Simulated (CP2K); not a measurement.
## NiHg under changes of volume

One of the cells (13.980 Å³/atom); the others are scaled copies at fixed shape and fractional positions:

```
Hg Ni
1.0
     2.98399    0.00000    0.00000
     0.00000    2.98399    0.00000
     0.00000    0.00000    3.14000
Hg Ni
1 1
Direct
  0.00000 0.00000 0.00000
  0.50000 0.50000 0.50000
```

```yaml
Program: CP2K 2026.2
Functional: PBE
Potentials_or_basis: POTENTIAL_UZH Hg GTH-PBE-q12, Ni GTH-PBE-q18; TZVP-MOLOPT-PBE-GTH basis
Density_cutoff: 8844 eV
k_mesh: 9 × 9 × 9
Occupations: fermi-dirac, width 0.05 eV
Spin: collinear spin, ferromagnetic start
Starting_moments: "[0.0, 1.0] μB"
```

| volume (Å³/atom) | energy over the lowest point (meV/atom) | pressure (GPa) |
| --- | --- | --- |
| 13.141 | 221.18 | 36.6 |
| 13.420 | ? | ? |
| 13.700 | 114.10 | 25.3 |
| 13.980 | 73.83 | 20.6 |
| 14.259 | 43.93 | 16.4 |
| 14.539 | 18.86 | 12.6 |
| 14.818 | 0.00 | 9.2 |

Task: What does the run at 13.420 Å³/atom give?

Result: Energy over the lowest point 162.72 meV/atom; pressure 30.7 GPa.

Worked out: A Birch-Murnaghan fit of order 3 (a polynomial in V^(-2/3)) to the other rows has no minimum within the range. It gives 162.13 meV/atom at 13.420 Å³/atom, against the run's 162.72, and -dE/dV = 30.7 GPa, against 30.7.

Energies are extrapolated to zero smearing.

Caveats: the basis of atomic orbitals isn't converged, which shifts pressures, moduli and gaps.

Timing: 7 timed runs behind this (PBE single point; inputs of 2 atoms) took 3.5 to 8.1 min of wall time each (median 4.2 min), on one thread of Arm Neoverse V1. Launch command: `OMP_NUM_THREADS=1 cp2k.psmp -i nihg_eos.inp -o nihg_eos.out`. The hosts were shared with other jobs.
